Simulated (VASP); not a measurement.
Runs of VASP 6.6.1 on TaF3. Symmetry: Pm-3m, No. 221, cubic system. Conventional cell: a = 3.901 Å, b = 3.901 Å, c = 3.901 Å, α = 90.00°, β = 90.00°, γ = 90.00°. Around Ta (site symmetry m-3m) lie 6 F at 1.95 Å. Around F (site symmetry 4/mmm) lie 2 Ta at 1.95 Å. 

```tsv
level	cell	target pressure	gap on the mesh (eV)	pressure (GPa)	relaxed volume (Å³/atom)
PBEsol	relaxed to 2 GPa	2 GPa	none	2.0	-
SCAN	relaxed	-	none	0.0	(a)
revPBE	relaxed	-	none	0.0	17.90
RPBE	relaxed	-	none	0.0	18.01
PW91	relaxed	-	none	0.0	17.55
```

Alike in all rows: task relaxation of cell and atoms; potentials or basis VASP PAW PBE potentials, release 64 (Ta_pv, F); no spin polarisation; k mesh 5 × 5 × 5; cutoff (eV) 600; smearing fermi-dirac 0.05 eV.

Estimate the missing entries.

(a) 16.92.

Caveats: the PAW data sets were made with another functional, which shifts forces and pressure a little; the volume moved by over 15 % at a fixed basis, so the end points are rough (some runs); the cell is relaxed towards a set pressure, so the enthalpy falls and the energy may rise (some runs).

A k mesh can miss the band edges, and the runs leave out spin-orbit coupling on Ta.

A gap of «none» marks a metal or a gap under the smearing width.

Runs at the PBE level aren't shown here.

Wall times with 4 atoms in the input: RPBE cell relaxation, 24 s; revPBE cell relaxation, 24 s; PW91 cell relaxation, 25 s; PBEsol cell relaxation, 28 s; SCAN cell relaxation, 4.9 min. They ran on one MPI rank of AMD EPYC 9R45 (Zen 5) or Intel Xeon Platinum 8488C (Sapphire Rapids). Each time covers all that its run computed. The hosts were shared, so the times are rough.
